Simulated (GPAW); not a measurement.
A run of GPAW 26.7.0 is set up as follows.

The input run.py:

```python
import numpy as np
from ase.dft.bandgap import bandgap
from ase.io import read, write
from ase.units import GPa
from gpaw import GPAW, PW
from gpaw.spinorbit import soc_eigenstates

atoms = read('HfS2.cif')

calc = GPAW(mode=PW(600),
            xc='LDA',
            kpts={'size': (6, 6, 3), 'gamma': True},
            occupations={'name': 'fermi-dirac', 'width': 0.05},
            nbands=24,
            convergence={'density': 1e-05, 'energy': 1e-05},
            maxiter=150,
            txt='gpaw.txt')
atoms.calc = calc
energy = atoms.get_potential_energy()
forces = atoms.get_forces()
stress = atoms.get_stress()
calc.write('gs.gpw')
write('result.traj', atoms)
print(f'Energy: {energy:.6f} eV')
print('Forces (eV/A):')
print(forces.round(4))
print('Stress (GPa):', (stress / GPa).round(3))
print('Fermi level:', round(calc.get_fermi_level(), 4), 'eV')
print(f'Gap: {bandgap(calc)[0]:.4f} eV, direct: {bandgap(calc, direct=True)[0]:.4f} eV')

path = atoms.cell.bandpath('GMKGALHA,LM,KH', npoints=60, eps=1e-4)
bs_calc = calc.fixed_density(kpts=path, symmetry='off', nbands=38,
                             convergence={'bands': 'CBM+6.0', 'eigenstates': 1e-6}, txt='bands.txt')
bs = bs_calc.band_structure()
bs.write('bs.json')
print(f'Gap on the path: {bandgap(bs_calc)[0]:.4f} eV')

soc = soc_eigenstates(bs_calc, theta=90, phi=45)
np.savetxt('soc_bands.dat', soc.eigenvalues(), fmt='%.4f')
mesh = soc_eigenstates('gs.gpw', theta=90, phi=45)
np.savetxt('soc_mesh.dat', mesh.eigenvalues(), fmt='%.4f')
print('Fermi level with spin-orbit coupling:', round(mesh.fermi_level, 4), 'eV')
```

File HfS2.cif:

```cif
data_HfS2
_cell_length_a 3.63966418
_cell_length_b 3.63966418
_cell_length_c 6.05556247
_cell_angle_alpha 90.00000000
_cell_angle_beta 90.00000000
_cell_angle_gamma 120.00000000
_space_group_name_H-M_alt 'P1'
_space_group_name_Hall 'P 1'
_space_group_IT_number 1
loop_
_space_group_symop_operation_xyz
'x,y,z'
loop_
_atom_site_label
_atom_site_type_symbol
_atom_site_symmetry_multiplicity
_atom_site_Wyckoff_symbol
_atom_site_fract_x
_atom_site_fract_y
_atom_site_fract_z
_atom_site_occupancy
Hf1 Hf 1 a 0.0000000000 0.0000000000 0.0000000000 1
S1 S 1 a 0.3333333333 0.6666666667 0.2360479500 1
S2 S 1 a 0.6666666667 0.3333333333 0.7639520500 1
```

Potentials or basis: the program's PAW data sets (release 1.2.1) made for this functional, pw.

Launch:

```bash
$ OMP_NUM_THREADS=1 python run.py
```

**Question.** What does it give for the band gap along the path?

**Answer.** 0.96 eV, indirect (least direct gap 1.73 eV).

**Question.** Predict the largest force.

**Answer.** 0.214 eV/Å.

**Question.** Estimate the pressure.

**Answer.** -3.9 GPa.

Forces in eV/Å, atoms in the order of the input:
```
Hf   0.000  0.000  0.000
S    0.000  0.000 -0.214
S    0.000  0.000  0.214
```

Caveat: spin-orbit coupling was added after a scalar SCF, so levels and gaps hold it while energy, forces, pressure and moments don't; this program's spin-orbit splittings come out too wide for heavy elements.

**The experiment to reproduce.**

“Stress-Tuned Optical Transitions in Layered 1T-MX2 (M=Hf, Zr, Sn; X=S, Se) Crystals”, 2022, pmc:9565717 quotes, for a bulk crystal of HfS2: band gap 1.96 eV (indirect).

A measured gap of HfS2 is 1.96 eV (indirect; quoted in “Stress-Tuned Optical Transitions in Layered 1T-MX2 (M=Hf, Zr, Sn; X=S, Se) Crystals”, 2022, pmc:9565717); the calculated 0.96 eV misses it by -1.00 eV. So large a miss can be the level of theory's own, or it may mean another phase, state or a wrong row. The value is that of LDA, without temperature or zero-point motion. Semilocal functionals fall short of measured gaps as a rule. The cell is a database's relaxed one, not the measured one, which moves gaps too.

Timing: the LDA band structure behind this (3 atoms in its input) took 34 s of wall time on one thread of Intel Xeon 6975P-C (Granite Rapids). The host was shared with other jobs, which can slow a run.
